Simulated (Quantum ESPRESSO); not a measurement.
## NbC (Niobocarbide): equation of state with PBE

NbC (Niobocarbide):

```
Nb C
1.0
     0.00000    2.23455    2.23455
     2.23455    0.00000    2.23455
     2.23455    2.23455    0.00000
Nb C
1 1
Direct
  0.00000 0.00000 0.00000
  0.50000 0.50000 0.50000
```

| Quantity | Value |
| --- | --- |
| Program | Quantum ESPRESSO 7.5 |
| Task | equation of state |
| Functional | PBE |
| Potentials or basis | SSSP 1.3 efficiency PBE |
| Cutoff | 748 eV |
| Density cutoff | 5987 eV |
| k mesh | 10 × 10 × 10 |
| Occupations | fermi-dirac, width 0.05 eV |
| Spin | no spin polarisation |

```json
{
 "Equilibrium volume": "11.29 Å³/atom",
 "Bulk modulus": "300 GPa",
 "Pressure derivative of the bulk modulus": "4.2"
}
```

Energy against volume, from the lowest point:
```csv
volume (Å³/atom),energy (meV/atom)
10.488,60.10
10.711,29.85
10.934,10.46
11.158,0.84
11.381,0.00
11.604,7.11
11.827,21.39
```

All runs of the series together: 3.1 min on 1 thread of AMD EPYC 7R43 64-Core Processor (Zen 3) (shared host).

PBE usually gives volumes a little too large and moduli too small. Zero-point motion and thermal expansion aren't in these numbers.
